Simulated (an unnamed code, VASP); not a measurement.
# Two plane-wave programs on GaN

```
CELL_PARAMETERS angstrom
0.00000 2.25350 2.25350
2.25350 0.00000 2.25350
2.25350 2.25350 0.00000
ATOMIC_POSITIONS crystal
Ga 0.00000 0.00000 0.00000
N 0.75000 0.75000 0.75000
```

The cell is a database's computed one.

Alike in both runs: task single point; functional PBEsol; k mesh 8 × 8 × 8; occupations gaussian, width 0.1 eV; no spin polarisation.

|  | VASP | unnamed code |
| --- | --- | --- |
| version | VASP 6.6.1 | unnamed code |
| potentials or method | VASP PAW PBE potentials, release 64 (Ga_d, N) | scalar-relativistic, plane waves, PAW |
| plane-wave cutoff (eV) | 520 | 420 |
| valence electrons in the cell | 18 | 18 |

The unnamed code gave:

| Quantity | Value |
| --- | --- |
| gap on the k mesh at the Fermi level (eV) | 1.66 |
| least direct gap on the mesh (eV) | 1.66 |
| pressure (GPa) | -1.1 |

Task: Which values does VASP return?

Result: gap on the k mesh at the Fermi level (eV): 1.68; least direct gap on the mesh (eV): 1.68; pressure (GPa): -1.3.

Caveats: the PAW data sets were made with another functional, which shifts forces and pressure a little (VASP).

How long it took:

|  | VASP | unnamed code |
| --- | --- | --- |
| wall time | not given | 0.47 s |
| run on | 1 core | 2 threads |
| processor | Intel Xeon 6975P-C (Granite Rapids) | Intel Xeon 6975P-C (Granite Rapids) |
| launch command | `mpirun -np 1 vasp_std > vasp.out` | `dft run input.yaml --threads 2 --pin off --max-ram 5120MiB --backend cpu --events-out ev --progress --plain --runs-dir out` |

Each time is that of a single run on a host shared with other jobs, which can slow it. A time includes anything else that the run computed. The unnamed code was a development build. These times show the scale of the cost.
